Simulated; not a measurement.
# Calculated 113In NMR of the central transition for InH3O3

Cell: a computed structure from the Materials Project (it need not be an observed phase), atoms as given.

Space group R-3:H (No. 148); a = 11.2986, c = 6.8418 Å, γ = 120.00°.

```csv
site,Wyckoff,site symmetry,x,y,z
In1,9d,-1,0.8333,0.6667,0.1667
In4,3b,-3.,0.0000,0.0000,0.5000
H5,18f,1,0.3078,0.0665,0.5182
H7,18f,1,0.8050,0.9242,0.2379
O17,18f,1,0.3923,0.1130,0.4392
O19,18f,1,0.8431,0.0059,0.3239
```

One atom of each set is listed; the run and its k-mesh use a cell of 28 atoms with edges of 6.91, 6.91, 6.91 Å.

The numbers come from a DFT calculation (PBE, plane waves and PAW, scalar-relativistic, 420 eV cutoff, Γ-centred 5×5×5 k-points, Fermi–Dirac smearing 0.02 eV).

113In has I = 9/2 and Q = 761.0 mb (Pyykkö 2018); at 35.2 T its Larmor frequency is ν₀ = 329.7 MHz (from the bare nuclear moment; shielding lowers the observed one by a per cent or two). Only the quadrupole interaction is simulated: positions count from each site's isotropic chemical shift, and shift anisotropy, dipolar and J coupling are left out, though they dominate static lines narrower than about 10 kHz.

Simulated pattern of one In site (static powder, Gaussian broadening 5 kHz):

offset (kHz), height and a bar:
```
   -143.8          0 
   -138.0          0 
   -132.2         13 ####
   -126.5         41 ############
   -120.7         45 ##############
   -114.9         47 ##############
   -109.1         49 ###############
   -103.4         52 ###############
    -97.6         55 ################
    -91.8         58 #################
    -86.0         63 ###################
    -80.3         69 #####################
    -74.5         83 #########################
    -68.7        100 ##############################
    -62.9         81 ########################
    -57.2         70 #####################
    -51.4         64 ###################
    -45.6         60 ##################
    -39.9         58 #################
    -34.1         56 #################
    -28.3         55 ################
    -22.5         54 ################
    -16.8         53 ################
    -11.0         53 ################
     -5.2         53 ################
      0.6         51 ###############
      6.3         43 #############
     12.1         44 #############
     17.9         47 ##############
     23.7         50 ###############
     29.4         56 #################
     35.2         65 ###################
     41.0         89 ###########################
     46.7         94 ############################
     52.5         58 ##################
     58.3         48 ##############
     64.1         41 ############
     69.8         12 ####
     75.6          0 
     81.4          0
```

Task: Which |C_Q| and η does the pattern imply?

Result: The pattern spans 199 kHz before broadening and its centre of gravity is at -30.9 kHz, which fixes P_Q; the places of the horns and steps fix η. That gives P_Q = 85.7 MHz, |C_Q| = 84.3 MHz and η = 0.31, the values that the calculation gives site In1 (6 O at 2.16–2.20 Å). The other sites have |C_Q| = 5.83 MHz. The sign of C_Q can't be read from the pattern.

At this cell the principal stresses reach 5 GPa in size with PBE, which can matter for small gradients. The largest force is 0.3 eV/Å, so the atoms aren't at the calculated equilibrium and relaxing them would move these values. Without spin–orbit coupling (the program notes it for In) the gradients can shift by some per cent, and by up to a factor of two, as the program warns.

Run time: the run behind this (28 atoms in its input) took 56 s of wall time on one thread of Arm Neoverse V1. The command was `dft run input.yaml --threads 1 --pin off --max-ram 2560MiB --backend cpu --events-out ev --progress --plain --runs-dir out`. The host was shared, and the program was a development build.
